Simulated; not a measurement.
Method: DFT PBE, scalar-relativistic, plane waves, PAW. All cells share a 420 eV cutoff and Γ-centred k meshes spaced at most about 0.3 Å⁻¹ (about 0.25 or finer for metals, 2π included). Spin is collinear.

Temperature and zero-point effects are left out.

Question: Order these relaxed structures of GaFe3 by energy, lowest first, with the energy over the lowest of them.
A.
(parallel moments up to 2.3 μB)
Space group P6_3/mmc (No. 194). a = 5.176 Å, b = 5.176 Å, c = 4.188 Å, α = 90.00°, β = 90.00°, γ = 120.00°
| atom | site | symmetry | x | y | z |
| --- | --- | --- | --- | --- | --- |
| Ga | 2d | -6m2 | 0.3333 | 0.6667 | 0.7500 |
| Fe | 6h | mm2 | 0.8402 | 0.1598 | 0.7500 |

B.
(parallel moments up to 2.1 μB)
Space group Fm-3m (No. 225). a = 5.758 Å, b = 5.758 Å, c = 5.758 Å, α = 90.00°, β = 90.00°, γ = 90.00°
| atom | site | symmetry | x | y | z |
| --- | --- | --- | --- | --- | --- |
| Ga | 4a | m-3m | 0.0000 | 0.0000 | 0.0000 |
| Fe | 4b | m-3m | 0.5000 | 0.0000 | 0.0000 |
| Fe | 8c | -43m | 0.2500 | 0.2500 | 0.7500 |

C.
(parallel moments up to 2.4 μB)
Space group Pm-3m (No. 221). a = 3.656 Å, b = 3.656 Å, c = 3.656 Å, α = 90.00°, β = 90.00°, γ = 90.00°
```
atom  site  symmetry       x       y       z
  Ga    1a      m-3m  0.0000  0.0000  0.0000
  Fe    3c    4/mm.m  0.0000  0.5000  0.5000
```

D.
(parallel moments up to 2.4 μB)
Space group P6/mmm (No. 191). a = 4.879 Å, b = 4.879 Å, c = 2.486 Å, α = 90.00°, β = 90.00°, γ = 120.00°
| atom | site | symmetry | x | y | z |
| --- | --- | --- | --- | --- | --- |
| Ga | 1b | 6/mmm | 0.0000 | 0.0000 | 0.5000 |
| Fe | 3f | mmm | 0.5000 | 0.0000 | 0.0000 |

Answer: C (0 meV/atom), A (14 meV/atom), B (39 meV/atom), D (266 meV/atom). Forms: C Cu3Au (L1_2) type, Pm-3m; A Ni3Sn (D0_19) type, P6_3/mmc; B BiF3 (D0_3) type, Fm-3m; D P6/mmm. Counting all near atoms (those within 1.25 times the shortest distance at each site; a plus sign parts nearer from farther groups): C has Ga 12, Fe 12; A has Ga 12, Fe 12; B has Ga 8+6, Fe 8+6; D has Ga 2+12, Fe 6+4. Origin: A and B, each reached from a Materials Project cell; C, reached from a cell as deposited in COD, among other starts; D, invented.

The k mesh leaves some 4 meV/atom of noise in the energy of each metallic cell. The magnetic state reached may not be the lowest. Cells relaxed within their symmetry can be saddle points. Some candidate types were left out of the draw beforehand, so a known form may be missing.
